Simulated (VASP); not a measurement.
KNbO3, 5 atoms in the cell. Symmetry: P4mm, No. 99, tetragonal system. Conventional cell: a = 3.996 Å, b = 3.996 Å, c = 4.063 Å, α = 90.00°, β = 90.00°, γ = 90.00°. Nb (site symmetry 4mm) is surrounded by 5 O at 1.85 to 2.00 Å. K (site symmetry 4mm) has 12 O at 2.79 to 2.91 Å as nearest neighbours. O (site symmetry 2mm) is surrounded by 2 Nb at 2.00 Å. Around O (site symmetry 4mm) lie 1 Nb at 1.85 Å. Measurements of this composition are mostly on another form, of space group No. 38.

* Program: VASP 6.6.1
* Task: single point
* Functional: RPBE
* Potentials or basis: VASP PAW PBE potentials, release 64 (Nb_pv, K_pv, O)
* Cutoff: 500 eV
* k mesh: 5 × 5 × 5
* Occupations: tetrahedron
* Spin: spin-orbit coupling, no magnetisation
* Further INCAR settings: ALGO = Fast; EDIFF = 1e-07

Potentials or basis: VASP PAW PBE potentials, release 64 (Nb_pv, K_pv, O).

Run with:

```console
$ cat potpaw_PBE.64/Nb_pv/POTCAR potpaw_PBE.64/K_pv/POTCAR potpaw_PBE.64/O/POTCAR > POTCAR
$ mpirun -np 1 vasp_ncl > vasp.out
```

Hardware: 1 thread of AMD EPYC 7R13 Processor (Zen 3), on a shared host.

Problem. How long does it take, and how much memory?

Solution. It took 3.9 min on 1 thread of AMD EPYC 7R13 Processor (Zen 3), on a shared host, peak memory 0.33 GiB. Counts: scf iterations 21, k points 30.
